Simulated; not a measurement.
Take a crystal in which Sn has been replaced by Pb on all its sites, with the cell rescaled by a rough guess (in some cases also distorted within its space group) and nothing relaxed:

```cif
data_structure
_symmetry_space_group_name_H-M 'P 1'
_symmetry_Int_Tables_number 1
_cell_length_a 4.9198
_cell_length_b 4.9198
_cell_length_c 4.9198
_cell_angle_alpha 90.000
_cell_angle_beta 90.000
_cell_angle_gamma 90.000
_cell_volume 119.08
loop_
_atom_site_label
_atom_site_type_symbol
_atom_site_fract_x
_atom_site_fract_y
_atom_site_fract_z
_atom_site_occupancy
Ca1 Ca 0.00000 0.00000 0.00000 1
Pb1 Pb 0.00000 0.50000 0.50000 1
Pb2 Pb 0.50000 0.00000 0.50000 1
Pb3 Pb 0.50000 0.50000 0.00000 1
```

Theory: DFT PBE, scalar-relativistic, plane waves, PAW.

Settings: cutoff 420 eV, Γ-centred mesh 8×8×8 on the computed 4-atom cell, Gaussian smearing of 0.10 eV; no spin polarisation.

**Question.** Will this cell want to expand or contract, and how hard?

**Answer.** The pressure is 1.1 GPa (positive in compression), so the cell would expand.

**Question.** Is it a metal on this mesh?

**Answer.** Yes, a band crosses the Fermi level.

**Question.** What is its energy against the elements in their standard states?

**Answer.** -0.326 eV/atom at this unrelaxed geometry, with the elements in the same functional.

Spin-orbit coupling is left out, which matters for the bands of heavy elements.

Timing: 3 timed runs behind this took 3.5 to 19 s of wall time each, on one thread (processor not recorded). Among them: PBE single point, 19 s. Launch command of the longest: `dft run input.yaml --threads 1 --pin off --max-ram 1331MiB --backend cpu --events-out ev --progress --plain --runs-dir out`. The program was a development build.
